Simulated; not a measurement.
# EuFe2As2: the effect of functional

The system is EuFe2As2.

```
Eu As Fe
1.0
     0.00000    2.77730    6.02950
     2.74915    0.00000    6.02950
     2.74915    2.77730    0.00000
Eu As Fe
1 2 2
Direct
  0.00000 0.00000 0.00000
  0.63680 0.63680 0.36320
  0.36320 0.36320 0.63680
  0.25000 0.25000 0.25000
  0.75000 0.75000 0.75000
```

Alike in all runs:

| Property | Result |
| --- | --- |
| Program | unnamed code |
| Task | band structure |
| Potentials or basis | all-electron LAPW, scalar-relativistic |
| Cutoff | 309 eV (chosen from the basis error) |
| Basis error allowed | 0.002 eV/atom |
| k mesh | 7 × 7 × 7 |
| Occupations | fermi-dirac, width 0.05 eV |
| Spin | collinear spin, ferromagnetic start |
| Starting moments | [7.0, 0.0, 0.0, 3.0, 3.0] μB |

| functional | pressure (GPa) | moment (μB) | largest force (eV/Å) |
| --- | --- | --- | --- |
| PBEsol | ? | ? | ? |
| LDA | -14.3 | 7.99 | 1.43 |
| r2SCAN | 1.8 | 12.36 | 1.16 |

Problem. What does the run with functional PBEsol give?

Solution. Pressure -10.8 GPa; moment 8.32 μB; largest force 1.04 eV/Å.

Caveats: an open f shell can end in a state above the lowest; only a ferromagnetic start was run, and an antiferromagnetic order may lie lower in energy; forces of over 1 eV/Å show positions far from the minimum, so gaps and moduli don't describe the material at rest.

Wall-clock times with 5 atoms in the input: LDA band structure, 7.3 min; r2SCAN band structure, 8.2 min; PBEsol band structure, 12 min. They ran on 4 threads of Intel Xeon at 2.5 GHz (Skylake/Cascade Lake). This isn't a like-for-like benchmark. The hosts were shared, so the times are rough. The program was a development build.
